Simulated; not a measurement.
# InCuTe₂: what symmetry allows forces and stress to be

```xyz
4
Lattice="4.1982 0.0000 0.0000 0.0000 4.1982 0.0000 0.0000 0.0000 6.2687" Properties=species:S:1:pos:R:3 pbc="T T T"
In    2.0991    2.0991    3.1343
Cu    0.0000    0.0000    0.0000
Te    0.0000    2.0991    1.7161
Te    2.0991    0.0000    4.5526
```

Method: DFT PBE, scalar-relativistic, plane waves, PAW.

Settings: cutoff 420 eV, Γ-centred mesh 10×10×8 on the computed 4-atom cell, Gaussian smearing of 0.10 eV; no spin polarisation.

This distorted cell has space group P-4m2, with 8 operations.

Question: Without a calculation: in which directions can each atom feel a force?

Answer: A force must be left unchanged by every operation that keeps its atom in place, so it lies in the space that those operations leave fixed. Atoms that the group maps onto each other feel forces of one size.
| atom | site symmetry | operations at the site | equivalent to atom | allowed force (Cartesian) |
| --- | --- | --- | --- | --- |
| In1 | -4m2 | 8 | 1 | none |
| Cu2 | -4m2 | 8 | 2 | none |
| Te3 | 2mm. | 4 | 3 | along (0.00, 0.00, 1.00) |
| Te4 | 2mm. | 4 | 3 | along (0.00, 0.00, 1.00) |

That leaves 1 independent force component of 12. A relaxation in this cell that keeps the symmetry moves the atoms in these directions alone.

Question: And the stress tensor?

Answer: It must be invariant under the point group, which leaves 2 independent components: yz, xz, xy vanish; xx = yy.

Question: Do the computed values obey this?

Answer: Yes. Forces (eV/Å):
```
In1  0.000  0.000  0.000
Cu2  0.000  0.000  0.000
Te3  0.000  0.000 -4.401
Te4  0.000  0.000  4.401
```

Stress (GPa, compression positive, xx yy zz yz xz xy): 14.11 14.11 12.02 0.00 0.00 0.00. The program imposes the same operations on density, forces and stress, so this confirms the analysis and is no independent test of the calculation.

Timing: the PBE single point behind this (4 atoms in its input) took 37 s of wall time on one thread (processor not recorded). The program was a development build.
